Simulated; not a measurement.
# CoO2 (C2/m): electronic heat capacity from the density of states

Computed with DFT PBE+D3(BJ), scalar-relativistic, plane waves, PAW.

Plane waves to 420 eV, a k mesh through Γ of 18×18×10 on the computed 3-atom cell and Gaussian smearing (0.10 eV); collinear spin from starting moments 0.68 0 0 μB.

Relaxed cell: C2/m, a = 4.861 Å, b = 2.806 Å, c = 4.370 Å, α = 90.00°, β = 90.18°, γ = 90.00°, 3 atoms in the primitive cell. Whether it is the stable form of this composition wasn't checked.

The density of states at the Fermi level is 2.350 states/eV in the cell of 3 atoms (1 formula unit; both spins, tetrahedra on a 27×27×15 mesh). The run ends with a moment of 0.88 μB a cell (largest on a site 0.62 μB), and the figure is for this state; a paramagnetic sample can have a quite different one. Another magnetic order, if the compound takes it, can change N(E_F) and the shape of the cell a good deal, and may open a gap, where γ is close to zero.

Task: What Sommerfeld coefficient does this give?

Result: Per formula unit N(E_F) = 2.350 states/eV. γ = (π²/3) k_B² N(E_F) N_A = 2.357 mJ/(mol K²) per state/eV, so γ = 5.5 mJ/(mol K²), a mole of formula units. This is the bare band result: a measured γ of the same phase and magnetic order is as a rule larger by a factor 1 + λ from phonons and spin fluctuations. N(E_F) at one energy is sensitive to the mesh where the density of states has sharp peaks.

The cell holds one magnetic atom, so it can only be ferromagnetic; an antiferromagnetic order may lie lower.

Only this magnetic start was tried.

Cost: 1 run of about 3.4 core-minutes, on Arm Neoverse V2 (shared hosts).